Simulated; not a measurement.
**LuSb under changes of volume**

One of the cells (28.076 Å³/atom); the others are scaled copies at fixed shape and fractional positions:

```
Lu Sb
1.0
     0.00000    3.03933    3.03933
     3.03933    0.00000    3.03933
     3.03933    3.03933    0.00000
Lu Sb
1 1
Cartesian
  0.0000 0.0000 0.0000
  3.0393 3.0393 3.0393
```

The cell is a database's computed one.

```yaml
Program: an electronic-structure code
Functional: LDA
Potentials_or_basis: built-in PAW
Cutoff: "420 eV (not typed: the program's choice for these potentials)"
k_mesh: 8 × 8 × 8
Occupations: fermi-dirac, width 0.05 eV
Spin: no spin polarisation
```

```tsv
volume (Å³/atom)	energy over the lowest point (meV/atom)	pressure (GPa)
26.391	0.00	-0.9
26.953	5.43	-2.3
27.514	15.55	-3.5
28.076	29.84	-4.7
28.637	47.95	-5.7
29.199	69.44	-6.6
29.760	?	?
```

Task: What does the run at 29.760 Å³/atom give?

Result: Energy over the lowest point 93.98 meV/atom; pressure -7.4 GPa.

Worked out: A Birch-Murnaghan fit of order 3 (a polynomial in V^(-2/3)) to the other rows has its minimum at 26.08 Å³/atom, just outside them, with B0 = V·E''(V) = 73 GPa and B' = 4.0. It gives 93.96 meV/atom at 29.760 Å³/atom, against the run's 93.98, and -dE/dV = -7.4 GPa, against -7.4.

Energies are extrapolated to zero smearing.

Caveats: the PAW data sets come from PBE, with cores solved anew for the run's functional, which leaves a small shift of forces and pressure.

Time and hardware: 7 timed runs behind this (LDA single point; inputs of 2 atoms) took 1.5 to 2 s of wall time each (median 1.7 s), on 2 threads of Arm Neoverse V1. Launch command: `dft run input.yaml --threads 2 --pin off --max-ram 5632MiB --backend cpu --events-out ev --progress --plain --runs-dir out`. The hosts were shared with other jobs. The program was a development build.
